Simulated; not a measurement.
# FeO (I4/mmm): a series of runs

Runs on FeO. Level: LDA. Tasks: single point, equation of state.

All numbers are computed with an electronic-structure code; they aren't measurements. Logs are shortened: lines on timing, memory, paths and dates and some standing lists are left out, and cuts for length are marked.

## (1) The structure

Symmetry: I4/mmm, No. 139, tetragonal system. Conventional cell: a = 3.204 Å, b = 3.204 Å, c = 4.167 Å, α = 90.00°, β = 90.00°, γ = 90.00°. Fe (site symmetry 4/mmm) has 6 O at 2.08 to 2.27 Å as nearest neighbours. Around O (site symmetry 4/mmm) lie 6 Fe at 2.08 to 2.27 Å.

The cell comes from a database or a generator and needn't be the stable form of this composition.

## (2) Single point, LDA, collinear spin, ferromagnetic start, 10.05 Å³/atom (volume scaled by 0.94)

File input.yaml:

```yaml
crystal:
  lattice:
    - [-1.5693982481, 1.5693982481, 2.0408621071]
    - [1.5693982481, -1.5693982481, 2.0408621071]
    - [1.5693982481, 1.5693982481, -2.0408621071]
  atoms:
    - { symbol: Fe, position: [0.0, 0.0, 0.0], spin: 3.0 }
    - { symbol: O, position: [0.5, 0.5, 0.0] }
hamiltonian:
  xc: lda
  pseudopotentials: { kind: paw }
magnetization:
  spin_polarized: true
kpoints:
  mp_grid: { grid: [12, 12, 12] }
scf:
  occupations: { method: fermi_dirac, width: 0.05 }
output:
  forces: true
  stress: true
  eigenvalues: true
```

Potentials or basis: built-in PAW.

Launch:

```
> dft run input.yaml --threads 2 --pin off --max-ram 5632MiB --backend cpu --events-out ev --progress --plain --runs-dir out
```

The log of the run:

```text
Warning: RAYON_NUM_THREADS=2 ignored (pool sized by the plan → 2); use --threads N
Engine: dft, x86_64-unknown-linux-gnu
Pseudopotentials: kind: paw
Pseudopotential: Fe, paw, valence charge 16, recommended cutoff 420 eV (normal), Fe.paw
Pseudopotential: O, paw, valence charge 6, recommended cutoff 420 eV (normal), O.paw
Functional definition: SPW92
  exchange = slater_x
  correlation = pw_c
Crystal: 2 atoms, lattice volume = 20.107 Å³
Basis set: ecut = 420 eV, 379 PW (Γ)
Bands: 17, of which v1, the nominal top of the filled ones, is band 11 counted from 1 (10 counted from 0)
Symmetry: 16 space group operations
Space group: I4/mmm (ITA 139), of the structure as read, at distance tolerance 2.7e-5 Å
Magnetic group: BNS 139.531 (UNI 1191), of the structure as read, at distance tolerance 2.7e-5 Å
k-points: 163 of 1728
Non-local potential: Fe, projectors of the file, l = 0: 3, l = 1: 2, l = 2: 3, l = 3: 1
Non-local potential: O, projectors of the file, l = 0: 2, l = 1: 2, l = 2: 1
PAW form: soft (Blöchl's): semilocal exchange-correlation on the pseudo side does not see the compensation charge
PAW frozen core: Fe, regenerated for the run's functional, and the local potential with it (the file was generated under x = pbe(κ = 0.804, μ = 0.2195149727645171), c = pbe(β = 0.06672455060314922))
PAW frozen core: O, regenerated for the run's functional, and the local potential with it (the file was generated under x = pbe(κ = 0.804, μ = 0.2195149727645171), c = pbe(β = 0.06672455060314922))
PAW one-centre angular grid: Fe, 590 points (default); XC on 64 Gauss nodes
PAW one-centre angular grid: O, 110 points (default); XC on 64 Gauss nodes
Initial density: superposition of atomic densities (chi_scale 0.1, normalization cell, long waves kept (reshape's long-wave potential 0.00 eV rms))
Starting moments: Σ|m| = 3 μB on 1 of 2 sites
Initial wavefunctions: pseudopotential atomic-orbital guess
Functional: x = slater, c = lda
SCF iter   1: F=—  HF=-4973.786873 eV  |F-HF|=—  |Δ(HF+E_count)|=         —  Δρ=1.25e-1 (↑1.25e-1 ↓6.78e-2)  dr2=3.85e0  dr2_m=8.04e-1  M=3.552 μB ∫|m|=3.552 μB  β_m=0.30  ethr=3.10e-3  ⟨swp⟩=4.4  Hψ=23056  notcnv=0
Mixer restart at iter 1: flushing history
preconditioner: auto → none  [metal: Δε(μ)=0.005 eV  Ē_g=12.894 eV  σ=0.050 eV  W_gap=0.02  n_scr=8 (ndim 8)  ℏωp=31.0 eV  f_vac=0.000  D(μ)=2.68/eV (n_scr^D=42)  sad-step TF]
SCF iter   2: F=—  HF=-4973.992438 eV  |F-HF|=—  |Δ(HF+E_count)|=   2.06e-1  Δρ=8.34e-2 (↑8.34e-2 ↓5.78e-2)  dr2=4.88e-1  dr2_m=8.20e-1  M=3.851 μB ∫|m|=3.851 μB  β_m=0.47  ethr=3.10e-3  ⟨swp⟩=3.0  Hψ=13055  notcnv=0  defer=111
SCF iter   3: F=—  HF=-4974.115547 eV  |F-HF|=—  |Δ(HF+E_count)|=   1.23e-1  Δρ=3.00e-2 (↑3.00e-2 ↓2.76e-2)  dr2=2.71e-1  dr2_m=8.87e-2  M=3.846 μB ∫|m|=3.847 μB  β_m=0.53  ethr=2.22e-3  ⟨swp⟩=2.0  Hψ=9546  notcnv=0  defer=124
SCF iter   4: F=—  HF=-4974.131121 eV  |F-HF|=—  |Δ(HF+E_count)|=         —  Δρ=8.47e-3 (↑8.47e-3 ↓4.01e-3)  dr2=5.98e-3  dr2_m=5.15e-3  M=3.955 μB ∫|m|=3.959 μB  β_m=0.53  ethr=1.23e-3  ⟨swp⟩=2.3  Hψ=8975  notcnv=0  defer=124
Mixer restart at iter 4: flushing history
SCF iter   5: F=—  HF=-4974.137011 eV  |F-HF|=—  |Δ(HF+E_count)|=   5.89e-3  Δρ=4.08e-3 (↑2.75e-3 ↓4.08e-3)  dr2=1.51e-3  dr2_m=1.30e-3  M=3.957 μB ∫|m|=3.961 μB  β_m=0.71  ethr=2.72e-5  ⟨swp⟩=2.0  Hψ=11753  notcnv=0  defer=134
SCF iter   6: F=—  HF=-4974.140758 eV  |F-HF|=—  |Δ(HF+E_count)|=   3.75e-3  Δρ=3.32e-3 (↑3.32e-3 ↓6.80e-4)  dr2=1.55e-3  dr2_m=4.69e-4  M=3.964 μB ∫|m|=3.968 μB  β_m=0.64  ethr=6.89e-6  ⟨swp⟩=2.0  Hψ=10980  notcnv=0  defer=135
SCF iter   7: F=—  HF=-4974.140138 eV  |F-HF|=—  |Δ(HF+E_count)|=   6.20e-4  Δρ=1.39e-3 (↑5.63e-4 ↓1.39e-3)  dr2=6.01e-4  dr2_m=5.62e-5  M=3.967 μB ∫|m|=3.971 μB  β_m=0.60  ethr=6.89e-6  ⟨swp⟩=2.0  Hψ=10697  notcnv=0  defer=135
SCF iter   8: F=—  HF=-4974.140091 eV  |F-HF|=—  |Δ(HF+E_count)|=   4.73e-5  Δρ=4.98e-4 (↑4.98e-4 ↓2.14e-4)  dr2=4.72e-5  dr2_m=4.51e-6  M=3.966 μB ∫|m|=3.970 μB  β_m=0.60  ethr=2.73e-6  ⟨swp⟩=2.0  Hψ=8238  notcnv=0  defer=135
SCF iter   9: F=—  HF=-4974.140092 eV  |F-HF|=—  |Δ(HF+E_count)|=   1.76e-6  Δρ=1.69e-4 (↑1.69e-4 ↓6.67e-5)  dr2=5.64e-6  dr2_m=5.68e-7  M=3.966 μB ∫|m|=3.970 μB  β_m=0.78  ethr=2.15e-7  ⟨swp⟩=2.2  Hψ=7580  notcnv=0  defer=135
SCF iter  10: F=—  HF=-4974.140092 eV  |F-HF|=—  |Δ(HF+E_count)|=   5.33e-7  Δρ=2.15e-5 (↑2.15e-5 ↓8.41e-6)  dr2=8.79e-8  dr2_m=1.14e-8  M=3.966 μB ∫|m|=3.970 μB  β_m=0.81  ethr=2.56e-8  ⟨swp⟩=2.3  Hψ=7697  notcnv=0  defer=135
SCF iter  11: F=-4974.140092 eV  HF=-4974.140092 eV  |F-HF|=6.78e-10  |Δ(HF+E_count)|=   7.40e-9  Δρ=1.33e-6 (↑1.33e-6 ↓1.31e-6)  dr2=8.95e-10  dr2_m=6.50e-11  M=3.966 μB ∫|m|=3.970 μB  ethr=4.00e-10  ⟨swp⟩=3.4  Hψ=19790  notcnv=0
SCF 1 converged in 11 iterations: F = -4974.140092 eV  dr2 = 8.95e-10
SCF converged after 11 iterations
Magnetization: 3.9660 μB (12.9830 up, 9.0170 down)
Absolute magnetization: 3.9703 μB (∫|ρ↑−ρ↓|, with the PAW one-centre terms)
Spin contamination: 0.0112 ħ² per cell (⟨S²⟩ above its minimum at these occupations)
Per-site moments (μB) at R_I (Å): [(3.3149764051764445, 0.8418556191787501), (0.3291327871278307, 0.8418556191787501)]
Free energy (F): -4974.140092 eV
Harris-Foulkes:  -4974.140092 eV  (|F-HF|=6.78e-10)
Internal energy: -4974.126560 eV  (E = F + TS)
E sigma→0 (E₀):  -4974.133326 eV
Entropy (-TS):   -0.013532 eV (-6.766 meV/atom)
Fermi energy:    14.065160 eV
--- Per-component energies (eV) ---
  E_band       = -272.996945
  E_kinetic    = 514.363500
  E_local      = -2614.937171  (includes V_loc(G=0)·N_el)
  E_nonlocal   = 284.119475
  E_hartree    = 1061.962727
  E_xc         = -185.618084
  E_vxc        = -239.592253  (∫ρ·V_xc dr)
  E_paw        = -1456.846411  (= ΣΔE_a)
  E_vpaw       = -340.878418  (= ΣTr[D̂ρ^β])
  E_aug_tail   = 0.003455  (compensation charges beyond the density's cutoff)
  E_ewald      = -2577.672509
  E_core_change = 0.498457  (= ΣΔE_core)
  E_smearing   = -0.013532  (= −TS)
  E_closure    = -0.000000  (closes the sum)
  Σ components = -4974.140092   (vs F -4974.140092, Δ=0.00e0)
--- Forces (eV/Å), atoms counted from 1 ---
  atom   1  Fe    -0.00000000    -0.00000000    -0.00000000
  atom   2  O      0.00000000     0.00000000     0.00000000
  max |Σ_I F_I| component: 3.94e-31 eV/Å
--- Stress (GPa, compression-positive) ---
      -16.286972       0.000000       0.000000
        0.000000     -16.286972       0.000000
        0.000000      -0.000000     -10.709830
  P = ⅓ Tr σ = -14.4279 GPa (-144.279 kbar)
--- Band table (eV; the first three rows and the last of 326) ---
  k-point 0 ↑: bands = ["-74.8782", "-41.2917", "-41.2824", "-41.2824", "-6.4774", "10.0015", "10.2353", "10.2353", "10.2488", "10.2488", "10.4978", "10.5797", "10.6280", "14.2677", "29.2552", "30.9595", "30.9595"]
  k-point 1 ↑: bands = ["-74.8778", "-41.2932", "-41.2858", "-41.2832", "-6.3928", "8.9932", "9.6360", "9.9201", "10.1897", "10.5974", "10.6439", "10.9168", "11.4785", "14.8154", "28.2240", "30.1160", "30.6057"]
  k-point 2 ↑: bands = ["-74.8765", "-41.2975", "-41.2949", "-41.2855", "-6.1654", "7.7527", "9.2669", "9.5793", "10.0302", "10.6703", "11.0801", "11.2983", "11.9703", "16.1855", "27.0344", "27.9510", "29.0087"]
  k-point 162 ↓: bands = ["-70.9295", "-37.5037", "-37.5029", "-37.5029", "-4.5601", "7.3500", "9.4361", "9.4361", "11.9016", "14.6638", "14.8425", "14.8425", "15.1853", "20.4935", "23.8687", "25.4599", "28.8400"]
```

Wall time 7.1 s (2 threads of Intel Xeon at 2.70GHz, shared host); peak memory 0.41 GiB.

Results:

| Property | Result |
| --- | --- |
| Free energy | -4974.1401 eV |
| Pressure | -14.4 GPa |
| Band gap on the k mesh | none (metal or under the smearing width) |
| Net moment | 3.97 μB per cell |
| Absolute moment | 3.97 μB per cell |
| Site moments | Fe +3.31; O +0.33 μB |

Caveat: the pressure holds a Pulay correction of +0.9 GPa for the finite cutoff; a cell with one magnetic atom can't hold antiferromagnetic order, which such compounds often take; semilocal functionals often make such compounds metallic where correlation or magnetic order opens a gap, which also shifts bond lengths; the PAW data sets come from PBE, with cores solved anew for the run's functional, which leaves a small shift of forces and pressure.

## (3) Single point, LDA, collinear spin, ferromagnetic start, 10.27 Å³/atom (volume scaled by 0.96)

Changes to input.yaml since step 2:

```diff
@@ -2,5 +2,5 @@
   lattice:
-    - [-1.5693982481, 1.5693982481, 2.0408621071]
-    - [1.5693982481, -1.5693982481, 2.0408621071]
-    - [1.5693982481, 1.5693982481, -2.0408621071]
+    - [-1.5804507126, 1.5804507126, 2.055234849]
+    - [1.5804507126, -1.5804507126, 2.055234849]
+    - [1.5804507126, 1.5804507126, -2.055234849]
   atoms:
```

Potentials or basis: built-in PAW.

Launch:

```
> dft run input.yaml --threads 2 --pin off --max-ram 5632MiB --backend cpu --events-out ev --progress --plain --runs-dir out
```

It took 7.1 s on 2 threads of Intel Xeon at 2.70GHz, shared host; peak memory 0.41 GiB.

Results (log left out):

| Property | Result |
| --- | --- |
| Free energy | -4974.0976 eV |
| Pressure | -17.3 GPa |
| Band gap on the k mesh | none (metal or under the smearing width) |
| Net moment | 3.99 μB per cell |
| Absolute moment | 3.99 μB per cell |
| Site moments | Fe +3.34; O +0.33 μB |

Caveat: the pressure holds a Pulay correction of +0.9 GPa for the finite cutoff; a cell with one magnetic atom can't hold antiferromagnetic order, which such compounds often take; semilocal functionals often make such compounds metallic where correlation or magnetic order opens a gap, which also shifts bond lengths; the PAW data sets come from PBE, with cores solved anew for the run's functional, which leaves a small shift of forces and pressure.

## (4) Single point, LDA, collinear spin, ferromagnetic start, 10.48 Å³/atom (volume scaled by 0.98)

Changes to input.yaml since step 3:

```diff
@@ -2,5 +2,5 @@
   lattice:
-    - [-1.5804507126, 1.5804507126, 2.055234849]
-    - [1.5804507126, -1.5804507126, 2.055234849]
-    - [1.5804507126, 1.5804507126, -2.055234849]
+    - [-1.5913507171, 1.5913507171, 2.0694093304]
+    - [1.5913507171, -1.5913507171, 2.0694093304]
+    - [1.5913507171, 1.5913507171, -2.0694093304]
   atoms:
@@ -21 +21,5 @@
   eigenvalues: true
+  write_density: true
+  write_potential: true
+  elf: true
+  volumetric_format: npy
```

Launch:

```
> dft run input.yaml --threads 2 --pin off --max-ram 5632MiB --backend cpu --events-out ev --progress --plain --runs-dir out
```

Run time: 9.4 s. Hardware: 2 threads of Intel Xeon at 2.70GHz, shared host; peak memory 0.42 GiB.

It converged, with:

```yaml
Free_energy: -4974.0477 eV
Pressure: -20.0 GPa
Band_gap_on_the_k_mesh: none (metal or under the smearing width)
Net_moment: 4.00 μB per cell
Absolute_moment: 4.00 μB per cell
Site_moments: Fe +3.35; O +0.33 μB
```

Caveat: the pressure holds a Pulay correction of +0.9 GPa for the finite cutoff; a cell with one magnetic atom can't hold antiferromagnetic order, which such compounds often take; semilocal functionals often make such compounds metallic where correlation or magnetic order opens a gap, which also shifts bond lengths; the PAW data sets come from PBE, with cores solved anew for the run's functional, which leaves a small shift of forces and pressure.

## (5) Single point, LDA, collinear spin, ferromagnetic start, 10.70 Å³/atom

File input.yaml:

```yaml
crystal:
  lattice:
    - [-1.602103413, 1.602103413, 2.08339225]
    - [1.602103413, -1.602103413, 2.08339225]
    - [1.602103413, 1.602103413, -2.08339225]
  atoms:
    - { symbol: Fe, position: [0.0, 0.0, 0.0], spin: 3.0 }
    - { symbol: O, position: [0.5, 0.5, 0.0] }
hamiltonian:
  xc: lda
  pseudopotentials: { kind: paw }
magnetization:
  spin_polarized: true
kpoints:
  mp_grid: { grid: [12, 12, 12] }
scf:
  occupations: { method: fermi_dirac, width: 0.05 }
output:
  forces: true
  stress: true
  eigenvalues: true
```

Launch:

```
> dft run input.yaml --threads 2 --pin off --max-ram 5632MiB --backend cpu --events-out ev --progress --plain --runs-dir out
```

Wall time 7.6 s (2 threads of Intel Xeon at 2.70GHz, shared host); peak memory 0.42 GiB.

It converged, with:

* Free energy: -4973.9909 eV
* Pressure: -22.5 GPa
* Band gap on the k mesh: none (metal or under the smearing width)
* Net moment: 4.00 μB per cell
* Absolute moment: 4.00 μB per cell
* Site moments: Fe +3.37; O +0.33 μB

Caveat: the pressure holds a Pulay correction of +0.9 GPa for the finite cutoff; a cell with one magnetic atom can't hold antiferromagnetic order, which such compounds often take; semilocal functionals often make such compounds metallic where correlation or magnetic order opens a gap, which also shifts bond lengths; the PAW data sets come from PBE, with cores solved anew for the run's functional, which leaves a small shift of forces and pressure.

## (6) Single point, LDA, collinear spin, ferromagnetic start, 10.91 Å³/atom (volume scaled by 1.02)

Changes to input.yaml since step 5:

```diff
@@ -2,5 +2,5 @@
   lattice:
-    - [-1.602103413, 1.602103413, 2.08339225]
-    - [1.602103413, -1.602103413, 2.08339225]
-    - [1.602103413, 1.602103413, -2.08339225]
+    - [-1.6127136786, 1.6127136786, 2.0971899518]
+    - [1.6127136786, -1.6127136786, 2.0971899518]
+    - [1.6127136786, 1.6127136786, -2.0971899518]
   atoms:
```

Potentials or basis: built-in PAW.

Launch:

```
> dft run input.yaml --threads 2 --pin off --max-ram 5632MiB --backend cpu --events-out ev --progress --plain --runs-dir out
```

Run time: 8.3 s. Hardware: 2 threads of Intel Xeon at 2.70GHz, shared host; peak memory 0.42 GiB.

The run converged. Its results:

```yaml
Free_energy: -4973.9279 eV
Pressure: -24.6 GPa
Band_gap_on_the_k_mesh: none (metal or under the smearing width)
Net_moment: 4.00 μB per cell
Absolute_moment: 4.01 μB per cell
Site_moments: Fe +3.38; O +0.32 μB
```

Caveat: the pressure holds a Pulay correction of +0.8 GPa for the finite cutoff; a cell with one magnetic atom can't hold antiferromagnetic order, which such compounds often take; semilocal functionals often make such compounds metallic where correlation or magnetic order opens a gap, which also shifts bond lengths; the PAW data sets come from PBE, with cores solved anew for the run's functional, which leaves a small shift of forces and pressure.

## (7) Single point, LDA, collinear spin, ferromagnetic start, 11.12 Å³/atom (volume scaled by 1.04)

Changes to input.yaml since step 6:

```diff
@@ -2,5 +2,5 @@
   lattice:
-    - [-1.6127136786, 1.6127136786, 2.0971899518]
-    - [1.6127136786, -1.6127136786, 2.0971899518]
-    - [1.6127136786, 1.6127136786, -2.0971899518]
+    - [-1.6231861388, 1.6231861388, 2.1108084499]
+    - [1.6231861388, -1.6231861388, 2.1108084499]
+    - [1.6231861388, 1.6231861388, -2.1108084499]
   atoms:
@@ -21 +21,5 @@
   eigenvalues: true
+  write_density: true
+  write_potential: true
+  elf: true
+  volumetric_format: npy
```

Launch:

```
> dft run input.yaml --threads 2 --pin off --max-ram 5632MiB --backend cpu --events-out ev --progress --plain --runs-dir out
```

Run time: 10 s. Hardware: 2 threads of Intel Xeon at 2.70GHz, shared host; peak memory 0.42 GiB.

Results (log left out):

```yaml
Free_energy: -4973.8595 eV
Pressure: -26.6 GPa
Band_gap_on_the_k_mesh: none (metal or under the smearing width)
Net_moment: 4.00 μB per cell
Absolute_moment: 4.01 μB per cell
Site_moments: Fe +3.39; O +0.32 μB
```

Caveat: the pressure holds a Pulay correction of +0.8 GPa for the finite cutoff; a cell with one magnetic atom can't hold antiferromagnetic order, which such compounds often take; semilocal functionals often make such compounds metallic where correlation or magnetic order opens a gap, which also shifts bond lengths; the PAW data sets come from PBE, with cores solved anew for the run's functional, which leaves a small shift of forces and pressure.

## (8) Single point, LDA, collinear spin, ferromagnetic start, 11.34 Å³/atom (volume scaled by 1.06)

File input.yaml:

```yaml
crystal:
  lattice:
    - [-1.6335251827, 1.6335251827, 2.1242534522]
    - [1.6335251827, -1.6335251827, 2.1242534522]
    - [1.6335251827, 1.6335251827, -2.1242534522]
  atoms:
    - { symbol: Fe, position: [0.0, 0.0, 0.0], spin: 3.0 }
    - { symbol: O, position: [0.5, 0.5, 0.0] }
hamiltonian:
  xc: lda
  pseudopotentials: { kind: paw }
magnetization:
  spin_polarized: true
kpoints:
  mp_grid: { grid: [12, 12, 12] }
scf:
  occupations: { method: fermi_dirac, width: 0.05 }
output:
  forces: true
  stress: true
  eigenvalues: true
```

Launch:

```
> dft run input.yaml --threads 2 --pin off --max-ram 5632MiB --backend cpu --events-out ev --progress --plain --runs-dir out
```

It took 9.8 s on 2 threads of Intel Xeon at 2.70GHz, shared host; peak memory 0.42 GiB.

The run converged. Its results:

```yaml
Free_energy: -4973.7863 eV
Pressure: -28.2 GPa
Band_gap_on_the_k_mesh: none (metal or under the smearing width)
Net_moment: 4.00 μB per cell
Absolute_moment: 4.01 μB per cell
Site_moments: Fe +3.40; O +0.32 μB
```

Caveat: the pressure holds a Pulay correction of +0.8 GPa for the finite cutoff; a cell with one magnetic atom can't hold antiferromagnetic order, which such compounds often take; semilocal functionals often make such compounds metallic where correlation or magnetic order opens a gap, which also shifts bond lengths; the PAW data sets come from PBE, with cores solved anew for the run's functional, which leaves a small shift of forces and pressure.

## (9) Equation of state, LDA, collinear spin, ferromagnetic start

Potentials or basis: built-in PAW.

No new run: the results of the series are fitted here.

Results:

```
Equilibrium volume                        : 9.27 Å³/atom (rough: see the caveat)
Bulk modulus at fixed shape and positions : 207 GPa (rough)
```

Energy against volume, from the lowest point:
| volume (Å³/atom) | energy (meV/atom) |
| --- | --- |
| 10.053 | 0.00 |
| 10.267 | 21.22 |
| 10.481 | 46.21 |
| 10.695 | 74.61 |
| 10.909 | 106.09 |
| 11.123 | 140.29 |
| 11.337 | 176.89 |

Caveat: the minimum lies near or beyond the end of the volumes run; the cell was scaled at fixed shape and fractional positions, which overstates the stiffness of a crystal with free parameters, most of all of layers and chains.
